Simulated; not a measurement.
Varying the input for Mg₃Fe

The reference input for the program (plane-wave DFT with PAW):

```yaml
crystal:
  lattice:
    - [2.933391, 0.0, 0.0]
    - [0.0, 4.669568, 0.0]
    - [0.0, 0.0, 5.148822]
  atoms:
    - { symbol: Mg, position: [0.5, 0.0, 0.663173] }
    - { symbol: Mg, position: [0.5, 0.5, 0.320174] }
    - { symbol: Mg, position: [0.0, 0.5, 0.857841] }
    - { symbol: Fe, position: [0.0, 0.0, 0.158813], spin: 4.0 }
basis:
  ecutwfc: 420
kpoints:
  mp_grid: { grid: [6, 4, 4] }
hamiltonian:
  xc: pbe
scf:
  occupations: { method: gaussian, width: 0.1 }
  lower_state_search: "off"
output:
  forces: true
  stress: true
  eigenvalues: true
  populations: true
magnetization:
  spin_polarized: true
```

Command:

```bash
dft run input.yaml --threads 1 --pin off --max-ram 1331MiB --backend cpu --events-out ev --progress --plain --runs-dir out
```

The run converges in 15 SCF iterations on 36 irreducible k-points: pressure 2.79 GPa, largest force 0.149 eV/Å, no gap, cell moment 2.15 μB.

The inputs are trials, many of them unsound on purpose. Their numbers show the effect of the settings and aren't properties of the material. Each trial's input is given as a difference from the reference's; energies are extrapolated to zero smearing where there is one, and pressure is positive in compression.

Trial 1 (volume scaled):

```diff
 crystal:
   lattice:
-    - [2.933391, 0.0, 0.0]
-    - [0.0, 4.669568, 0.0]
-    - [0.0, 0.0, 5.148822]
+    - [2.6230423497, 0.0, 0.0]
+    - [0.0, 4.1755342602, 0.0]
+    - [0.0, 0.0, 4.6040838597]
   atoms:
-    - { symbol: Fe, position: [0.0, 0.0, 0.158813], spin: 4.0 }
+    - { symbol: Fe, position: [0.0, 0.0, 0.158813], spin: 2.62 }
 kpoints:
-  mp_grid: { grid: [6, 4, 4] }
+  mp_grid: { grid: [2, 1, 1] }
 hamiltonian:
-  xc: pbe
+  xc: pbesol
 scf:
-  occupations: { method: gaussian, width: 0.1 }
+  occupations: { method: tetrahedron }
+accuracy: medium
```

What does the program give?

The run converges in 15 SCF iterations on 2 irreducible k-points: pressure 38.89 GPa, largest force 0.838 eV/Å, no gap, cell moment 1.55 μB. It warns that the printed bands weren't solved further after the SCF; that the state wasn't tested for a lower one; that forces and stress under tetrahedra may miss the energy's slope.

Trial 2 (origin moved):

```diff
 crystal:
   atoms:
-    - { symbol: Mg, position: [0.5, 0.0, 0.663173] }
-    - { symbol: Mg, position: [0.5, 0.5, 0.320174] }
-    - { symbol: Mg, position: [0.0, 0.5, 0.857841] }
-    - { symbol: Fe, position: [0.0, 0.0, 0.158813], spin: 4.0 }
+    - { symbol: Mg, position: [0.55, 0.308, 1.393173] }
+    - { symbol: Mg, position: [0.55, 0.808, 1.050174] }
+    - { symbol: Mg, position: [0.05, 0.808, 1.587841] }
+    - { symbol: Fe, position: [0.05, 0.308, 0.888813], spin: 2.62 }
 kpoints:
-  mp_grid: { grid: [6, 4, 4] }
+  mp_grid: { kspacing: 0.59 }
```

How does this run end?

The run converges in 16 SCF iterations on 12 irreducible k-points: energy 9.94 meV per atom above the reference, pressure 3.07 GPa, largest force 0.167 eV/Å, no gap, cell moment 2.45 μB.

Trial 3:

```diff
 crystal:
   lattice:
-    - [2.933391, 0.0, 0.0]
-    - [0.0, 4.669568, 0.0]
-    - [0.0, 0.0, 5.148822]
+    - [2.933391, 0.0, 0.0]
+    - [0.0, 4.669568, 0.0]
+    - [2.933391, 4.669568, 0.0]
   atoms:
-    - { symbol: Fe, position: [0.0, 0.0, 0.158813], spin: 4.0 }
+    - { symbol: Fe, position: [0.0, 0.0, 0.158813], spin: 2.62 }
 kpoints:
-  mp_grid: { grid: [6, 4, 4] }
+  mp_grid: { grid: [2, 1, 1] }
 scf:
+  max_iter: 61
```

What happens?

The program refuses the input:

```text
Error: invalid value for `crystal.lattice`: the lattice is degenerate (Ω = 0 Å³): its volume is under 1e-10 Å³
```

Next try, with these keys changed back:

```diff
 crystal:
   lattice:
-    - [2.933391, 0.0, 0.0]
-    - [0.0, 4.669568, 0.0]
-    - [2.933391, 4.669568, 0.0]
+    - [2.933391, 0.0, 0.0]
+    - [0.0, 4.669568, 0.0]
+    - [0.0, 0.0, 5.148822]
```

The run converges in 22 SCF iterations on 2 irreducible k-points: energy 203 meV per atom above the reference, pressure 2.43 GPa, largest force 0.217 eV/Å, no gap, cell moment 2.00 μB.

Wall times with 4 atoms in the input, where recorded: PBEsol single point, 4.5 s; PBE single point (3 runs), 5.2 to 48 s each. They ran on one thread (processor not recorded). The times give a sense of scale, and aren't a controlled comparison. The program was a development build.
